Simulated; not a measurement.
A 4-atom cell of BaAlSiH (P3m1) from a materials database (r2SCAN geometry), in the program:

```yaml
crystal:
  lattice:
    - [4.31893, 0.00000, 0.00000]
    - [-2.15947, 3.74031, 0.00000]
    - [0.00000, 0.00000, 5.25328]
  atoms:
    - { symbol: Ba, position: [0.00000, 0.00000, 0.00136] }
    - { symbol: Al, position: [0.66667, 0.33333, 0.46351] }
    - { symbol: Si, position: [0.33333, 0.66667, 0.54302] }
    - { symbol: H, position: [0.66667, 0.33333, 0.13501] }
```

G0W0@r2SCAN with 319 empty bands, a screening cutoff of 140 eV and a 6×6×4 mesh (PAW, contour deformation) gives 1.324 eV over the mesh points, from an r2SCAN gap of 1.003 eV; it sums over 328 bands with 317 plane waves in the screening and a wave cutoff of 500 eV. The G0W0 figures hold for the stated bands, cutoff and mesh and aren't extrapolated. The values are computed, spin-unpolarised, and not measurements.

(1) Estimate the gap with starting point HSE06.

(2) Estimate the gap with empty bands 137, screening cutoff 80 eV.

Answers

(1) 1.436 eV (+0.112 eV), from a Kohn-Sham gap of 1.243 eV.

(2) 1.285 eV (-0.039 eV), from a Kohn-Sham gap of 1.003 eV.

The runs are scalar-relativistic, without spin-orbit coupling.

Cost: 3 timed runs behind this (inputs of 4 atoms) took 98 s to 17 min of wall time each, on 2 threads of Intel Xeon 6975P-C (Granite Rapids). Launch command: `dft run input.yaml --threads 2 --pin off --max-ram 3686MiB --backend cpu --events-out ev --progress --plain --runs-dir out`. The hosts were shared, and the program was a development build.
